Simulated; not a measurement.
Here is a calculation.

Contents of input.yaml:

```yaml
crystal:
  lattice:
    - [0.0, 3.0125, 3.0125]
    - [3.0125, 0.0, 3.0125]
    - [3.0125, 3.0125, 0.0]
  atoms:
    - { symbol: La, position: [0.0, 0.0, 0.0] }
    - { symbol: P, position: [0.5, 0.5, 0.5] }
hamiltonian:
  xc: pbe
  pseudopotentials: { kind: paw }
kpoints:
  mp_grid: { grid: [8, 8, 8] }
scf:
  occupations: { method: gaussian, width: 0.025 }
output:
  forces: true
  stress: true
  eigenvalues: true
  write_density: true
  write_potential: true
  elf: true
  volumetric_format: npy
```

Potentials or basis: built-in PAW.

The run is started by

```bash
$ dft run input.yaml --threads 2 --pin off --max-ram 5632MiB --backend cpu --events-out ev --progress --plain --runs-dir out
```

**Question.** Predict the pressure.

**Answer.** 1.1 GPa.

The run has no spin-orbit coupling, so splittings on La are missing.
